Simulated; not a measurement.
## Te2W: field gradients at two levels of theory

Cell: an entry of the Crystallography Open Database (COD), its atoms then relaxed with PBE in this cell.

Space group Pmn2_1 (No. 31); a = 3.4960, b = 6.2820, c = 14.0700 Å.

```csv
site,Wyckoff,site symmetry,x,y,z
Te1,2a,m..,0.5000,0.7033,0.9038
Te3,2a,m..,0.0000,0.6463,0.6565
Te5,2a,m..,0.5000,0.1506,0.6109
Te7,2a,m..,0.0000,0.1969,0.8583
W9,2a,m..,0.0000,0.4539,0.0152
W11,2a,m..,0.5000,0.0987,0.9996
```

One atom of each set is listed.

First run. Computed with an electronic-structure code: DFT, PBE, plane waves and PAW, scalar-relativistic, 420 eV cutoff, Γ-centred 12×7×3 k-points, Fermi–Dirac smearing 0.05 eV.

```
site  V_zz (10²¹ V/m²)     η
 Te1             -21.5  0.94
 Te3             11.06  0.99
 Te5             -21.8  0.94
 Te7             11.33  0.83
  W9            -16.39  0.75
 W11            -16.81  0.76
```

Second run. The same atoms and settings, except that the functional is r2SCAN and the cutoff is 500 eV.

Question: Given the first result, estimate the second.

Answer: 

| site | V_zz | η | change of V_zz |
| --- | --- | --- | --- |
| Te1 | -23.7 | 0.87 | -2.16 |
| Te3 | 12.37 | 0.85 | +1.31 |
| Te5 | -23.9 | 0.88 | -2.08 |
| Te7 | 12.60 | 0.71 | +1.27 |
| W9 | -16.62 | 0.71 | -0.23 |
| W11 | -17.06 | 0.72 | -0.25 |

The largest change of V_zz is on Te1, from -21.5 to -23.7. In per cent, |V_zz| changes by +10 to +12 on Te, +1 on W (all sites that start above 2).

With no gap above 0.1 eV, as in a metal, the gradients converge slowly in k; expect changes of a tenth or more on a denser mesh. Without spin–orbit coupling the gradients at and beside Te and W can be off by some per cent, at some sites by more.
For the second run: The largest force is 0.4 eV/Å, so the atoms aren't at the calculated equilibrium and relaxing them would move these values.

Cost: two timed runs behind this (inputs of 12 atoms) needed 93 s of wall time each, on 4 threads of Intel Xeon Platinum 8375C (Ice Lake). Launch command: `dft run input.yaml --threads 4 --pin off --max-ram 8192MiB --backend cpu --events-out ev --progress --plain --runs-dir out`. The hosts were shared, so the times are rough. The program was a development build.
